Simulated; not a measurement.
# ScAg$_{4}$ under pressure: fit and missing row

ScAg$_{4}$, I4/m, a = 6.523 Å, c = 4.038 Å. The structure is a COD entry; whether it is the stable form wasn't checked. The program: PBEsol, PAW, 420 eV, Γ-centred 10×10×10 mesh on 5 atoms, Gaussian smearing 0.10 eV; no spin polarisation. Cell and atoms are relaxed at each pressure, and no other structure is tried, so the rows at high pressure may lie past a change of phase.

| V (Å³/atom) | P (GPa) |
| --- | --- |
| 13.157 | 60.02 |
| 14.485 | 29.99 |
| ? | 14.99 |
| 16.173 | 7.99 |
| 16.759 | 2.99 |
| 17.180 | 0.00 |
| 17.674 | -2.97 |

Problem. Take V0 = 17.180 Å³/atom, fit the third-order Birch–Murnaghan form to the other rows, and predict the missing volume.

Solution. With the Eulerian strain f = ½[(V0/V)^(2/3) − 1] and y = P/[3f(1 + 2f)^(5/2)], the form is the line y = B0 + 1.5 B0 (B0′ − 4) f. Rows (f, y): 0.09733, 131.8; 0.06024, 124.9; 0.02055, 117.2; 0.00834, 114.7; -0.00936, 110.9. Means f = 0.03542, y = 119.90; Σ(Δf)² = 0.007409, ΣΔfΔy = 1.445; the slope is their ratio. y = 113.0 + 195.0 f GPa, so B0 = 113.0 GPa and B0′ = 4 + 2 × (195.0)/(3 × 113.0) = 5.15. P = 14.99 GPa is met at f = 0.03517 (y = 119.86), so V = V0 (1 + 2f)^(−3/2) = 15.514 Å³/atom. The run gave 15.518 Å³/atom, so the fit is 0.004 Å³/atom too low, a small miss on the scale of the series.

The mesh isn't the same in all rows (10×10×10, 12×12×12).

Run times: 7 of the runs behind this (inputs of 5 atoms) took 83 s to 4.3 min of wall time each (median 2.4 min), on one thread of Arm Neoverse V1. Of these: PBEsol cell relaxation, 3.3 min. Launch command: `dft run input.yaml --threads 1 --pin off --max-ram 2560MiB --backend cpu --events-out ev --progress --plain --runs-dir out`. The hosts were shared, and the program was a development build.
